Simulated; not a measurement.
The system is Bi2O3.

```xyz
5
Lattice="3.8535 0.0000 0.0000 -1.9268 3.3372 0.0000 0.0000 0.0000 5.9273" Properties=species:S:1:pos:R:3 pbc="T T T"
Bi    0.0000    2.2248    1.4434
Bi    1.9268    1.1124    4.4839
O     0.0000    0.0000    0.0000
O     0.0000    2.2248    3.7432
O     1.9268    1.1124    2.1841
```

Measurements of this composition are mostly on another form, of space group No. 14.

| Property | Result |
| --- | --- |
| Program | unnamed code |
| Task | relaxation of cell and atoms |
| Functional | PBE |
| Potentials or basis | built-in PAW |
| Cutoff | 420 eV (not typed: the program's choice for these potentials) |
| k mesh | 8 × 8 × 5 |
| Occupations | fermi-dirac, width 0.05 eV |
| Spin | no spin polarisation |

At the start: volume 15.25 Å³/atom.

**Question.** Where does the relaxation end?

**Answer.** It ends after 8 steps and the volume is 15.80 Å³/atom (+3.6 %); space group P-3m1 (No. 164, to 0.05 Å).

The path:
| step | energy change (eV) | largest force (eV/Å) | volume (Å³) |
| --- | --- | --- | --- |
| 1 | 0.0000 | 0.1803 | 76.23 |
| 2 | -0.0271 | 0.0511 | 79.03 |
| 3 | -0.0279 | 0.0394 | 78.86 |
| 4 | -0.0283 | 0.0154 | 78.86 |
| 5 | -0.0284 | 0.0029 | 78.86 |
| 6 | -0.0381 | 0.0044 | 78.86 |
| 7 | -0.0378 | 0.0024 | 79.00 |
| 8 | -0.0382 | 0.0023 | 79.00 |

Final structure:
```yaml
crystal:
  lattice:
    - [3.88655, 0.00000, 0.00000]
    - [-1.94327, 3.36585, 0.00000]
    - [0.00000, 0.00000, 6.03886]
  atoms:
    - { symbol: Bi, position: [0.33333, 0.66667, 0.24475] }
    - { symbol: Bi, position: [0.66667, 0.33333, 0.75525] }
    - { symbol: O, position: [0.00000, 0.00000, 0.00000] }
    - { symbol: O, position: [0.33333, 0.66667, 0.63137] }
    - { symbol: O, position: [0.66667, 0.33333, 0.36863] }
```

Caveat: the plane-wave basis is chosen anew once the cell has moved, so the energies of steps on either side of that aren't comparable; the pressure holds a Pulay correction of +0.5 GPa for the finite cutoff.

A run of the PBE cell relaxation behind this (5 atoms in its input) took 33 s of wall time on one thread of Intel Xeon at 2.3 GHz, with a peak memory of 0.42 GiB. The command was `dft run input.yaml --threads 1 --pin off --max-ram 3584MiB --backend cpu --events-out ev --progress --plain --runs-dir out`. The host was shared, so the time is rough. The program was a development build.
